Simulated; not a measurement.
A plane-wave DFT run (scalar-relativistic PAW potentials unless the input names others): input and command.

```yaml
crystal:
  lattice:
    - [3.5879309, -4.130558895, -0.09282298]
    - [3.5879309, 4.130558895, -0.09282298]
    - [-3.6741148033, 0.0, 9.7606237692]
  atoms:
    - { symbol: Al, position: [0.2279176388, 0.4083491713, 0.0168480817] }
    - { symbol: Al, position: [0.5916508287, 0.7720823612, 0.4831519183] }
    - { symbol: Al, position: [0.7720823612, 0.5916508287, 0.9831519183] }
    - { symbol: Al, position: [0.4083491713, 0.2279176388, 0.5168480817] }
    - { symbol: Ge, position: [0.9844953173, 0.5045405726, 0.2983967818] }
    - { symbol: Ge, position: [0.4954594274, 0.0155046827, 0.2016032182] }
    - { symbol: Ge, position: [0.0155046827, 0.4954594274, 0.7016032182] }
    - { symbol: Ge, position: [0.5045405726, 0.9844953173, 0.7983967818] }
    - { symbol: O, position: [0.8617140265, 0.1382859735, 0.25] }
    - { symbol: O, position: [0.1382859735, 0.8617140265, 0.75] }
    - { symbol: O, position: [0.8605370947, 0.7523488728, 0.4149664266] }
    - { symbol: O, position: [0.2476511272, 0.1394629053, 0.0850335734] }
    - { symbol: O, position: [0.1394629053, 0.2476511272, 0.5850335734] }
    - { symbol: O, position: [0.7523488728, 0.8605370947, 0.9149664266] }
    - { symbol: O, position: [0.3070184882, 0.4973137922, 0.4000498034] }
    - { symbol: O, position: [0.5026862078, 0.6929815118, 0.0999501966] }
    - { symbol: O, position: [0.6929815118, 0.5026862078, 0.5999501966] }
    - { symbol: O, position: [0.4973137922, 0.3070184882, 0.9000498034] }
    - { symbol: O, position: [0.0074518581, 0.5573742343, 0.1142645834] }
    - { symbol: O, position: [0.4426257657, 0.9925481419, 0.3857354166] }
    - { symbol: O, position: [0.9925481419, 0.4426257657, 0.8857354166] }
    - { symbol: O, position: [0.5573742343, 0.0074518581, 0.6142645834] }
basis:
  ecutwfc: 420
kpoints:
  mp_grid: { grid: [6, 6, 4] }
hamiltonian:
  xc: pbe
scf:
  occupations: { method: fixed }
  max_iter: 75
output:
  forces: true
  eigenvalues: true
  stress: true
```

```bash
dft run input.yaml --threads 4 --pin off --max-ram 7168MiB --backend cpu --events-out ev --progress --plain --runs-dir out
```

Abridged log:
```
Pseudopotentials: kind: paw
Pseudopotential: Al, paw, valence charge 3, recommended cutoff 420 eV (normal)
Pseudopotential: Ge, paw, valence charge 14, recommended cutoff 420 eV (normal)
Pseudopotential: O, paw, valence charge 6, recommended cutoff 420 eV (normal)
Functional definition: PBE
Crystal: 22 atoms, lattice volume = 286.491 Å³
Basis set: ecut = 420 eV, 5575 PW (Γ), exchange–correlation on 80×80×144 points (8 copies of the dense FFT grid, shifted against one another)
Bands: 98, of which v1, the nominal top of the filled ones, is band 76 counted from 1 (75 counted from 0)
Symmetry: 4 space group operations
Space group: C2/c (ITA 15), of the structure as read, at distance tolerance 6.6e-5 Å
k-points: 47 of 144
Initial density: superposition of atomic densities (neutral atoms: chi_scale 0, normalization atom), corrected by the library's trained network
Initial wavefunctions: pseudopotential atomic-orbital guess
Functional: x = pbe(κ = 0.804, μ = 0.21951497), c = pbe(β = 0.06672455)
SCF iter   1: F=—  HF=-27282.792179 eV  |F-HF|=—  |Δ(HF+E_count)|=         —  Δρ=2.40e-3  dr2=1.06e-2  ethr=1.77e-3  ⟨swp⟩=5.0  Hψ=15563  notcnv=0  defer=933
SCF iter   2: F=—  HF=-27282.793163 eV  |F-HF|=—  |Δ(HF+E_count)|=   9.84e-4  Δρ=1.41e-3  dr2=3.10e-3  ethr=6.98e-6  ⟨swp⟩=2.0  Hψ=8977  notcnv=0  defer=940
SCF iter   3: F=—  HF=-27282.793998 eV  |F-HF|=—  |Δ(HF+E_count)|=   8.35e-4  Δρ=6.84e-4  dr2=8.77e-4  ethr=2.04e-6  ⟨swp⟩=2.0  Hψ=6248  notcnv=0  defer=470
automatic band count: iteration 3 solves 88 bands in place of 98: the levels show a gap, and the empty bands left out lie too high to hold charge; the band table lists the bands solved (type scf.n_extra_bands for more)
SCF iter   4: F=—  HF=-27282.794607 eV  |F-HF|=—  |Δ(HF+E_count)|=   6.10e-4  Δρ=2.73e-4  dr2=1.61e-4  ethr=5.77e-7  ⟨swp⟩=2.0  Hψ=5693  notcnv=0  defer=470
SCF iter   5: F=—  HF=-27282.794662 eV  |F-HF|=—  |Δ(HF+E_count)|=   5.46e-5  Δρ=8.55e-5  dr2=2.04e-5  ethr=1.06e-7  ⟨swp⟩=2.0  Hψ=5590  notcnv=0  defer=376
SCF iter   6: F=—  HF=-27282.794825 eV  |F-HF|=—  |Δ(HF+E_count)|=   1.63e-4  Δρ=7.60e-5  dr2=1.33e-5  ethr=1.34e-8  ⟨swp⟩=2.0  Hψ=7332  notcnv=0  defer=376
SCF iter   7: F=—  HF=-27282.794822 eV  |F-HF|=—  |Δ(HF+E_count)|=   2.60e-6  Δρ=1.94e-5  dr2=7.26e-7  ethr=8.73e-9  ⟨swp⟩=2.0  Hψ=6402  notcnv=0  defer=376
SCF iter   8: F=—  HF=-27282.794823 eV  |F-HF|=—  |Δ(HF+E_count)|=   5.11e-7  Δρ=1.00e-5  dr2=2.56e-7  ethr=4.78e-10  ⟨swp⟩=2.0  Hψ=7332  notcnv=0  defer=376
SCF iter   9: F=-27282.794823 eV  HF=-27282.794823 eV  |F-HF|=6.34e-9  |Δ(HF+E_count)|=   3.01e-8  Δρ=3.63e-6  dr2=3.22e-8  ethr=6.58e-11  ⟨swp⟩=12.1  Hψ=18632  notcnv=0
SCF 1 converged in 9 iterations: F = -27282.794823 eV  dr2 = 3.22e-8
SCF converged after 9 iterations
Free energy (F): -27282.794823 eV
Harris-Foulkes:  -27282.794823 eV  (|F-HF|=6.34e-9)
Internal energy: -27282.794823 eV  (E = F + TS)
E sigma→0 (E₀):  -27282.794823 eV
Fermi energy:    4.236049 eV
--- Forces (eV/Å), atoms counted from 1 ---
  atom   1  Al     0.92508760    -2.35451349     1.86013325
  atom   2  Al    -0.92508760    -2.35451349    -1.86013325
  atom   3  Al    -0.92508760     2.35451349    -1.86013325
  atom   4  Al     0.92508760     2.35451349     1.86013325
  atom   5  Ge    -0.32970336    -0.07054707     0.61383266
  atom   6  Ge     0.32970336    -0.07054707    -0.61383266
  atom   7  Ge     0.32970336     0.07054707    -0.61383266
  atom   8  Ge    -0.32970336     0.07054707     0.61383266
  atom   9  O      0.00000000     3.18868332     0.00000000
  atom  10  O      0.00000000    -3.18868332     0.00000000
  atom  11  O     -0.28809631    -2.39233890    -2.10359921
  atom  12  O      0.28809631    -2.39233890     2.10359921
  atom  13  O      0.28809631     2.39233890     2.10359921
  atom  14  O     -0.28809631     2.39233890    -2.10359921
  atom  15  O      0.10105512     0.09016167    -0.10481915
  atom  16  O     -0.10105512     0.09016167     0.10481915
  atom  17  O     -0.10105512    -0.09016167     0.10481915
  atom  18  O      0.10105512    -0.09016167    -0.10481915
  atom  19  O     -0.85613205    -0.83674022     4.28775745
  atom  20  O      0.85613205    -0.83674022    -4.28775745
  atom  21  O      0.85613205     0.83674022    -4.28775745
  atom  22  O     -0.85613205     0.83674022     4.28775745
--- Stress (GPa, compression-positive) ---
       -8.807268       0.000000       3.316284
        0.000000     -16.100329       0.000000
        3.316268       0.000000     -12.452109
  P = ⅓ Tr σ = -12.4532 GPa (-124.532 kbar)
```

One setting here is unusual or wrong in general: fixed occupations typed without regard to the gap (scf.occupations: {"method": "gaussian", "width": 0.02} → {"method": "fixed"}). For this cell it did little harm to the result: the run converged in 9 SCF iterations (reference: 9) with an energy at zero smearing within 0.01 meV/atom of the reference's, pressure -12.45 GPa, largest force 4.452 eV/Å, gap on the mesh 1.53 eV. A reference run from the same start on usual settings converged with pressure -12.45 GPa, largest force 4.452 eV/Å, gap on the mesh 1.53 eV.

It took 22 s on 4 threads of Arm Neoverse V2, with other jobs on the host, peak memory 1.5 GiB.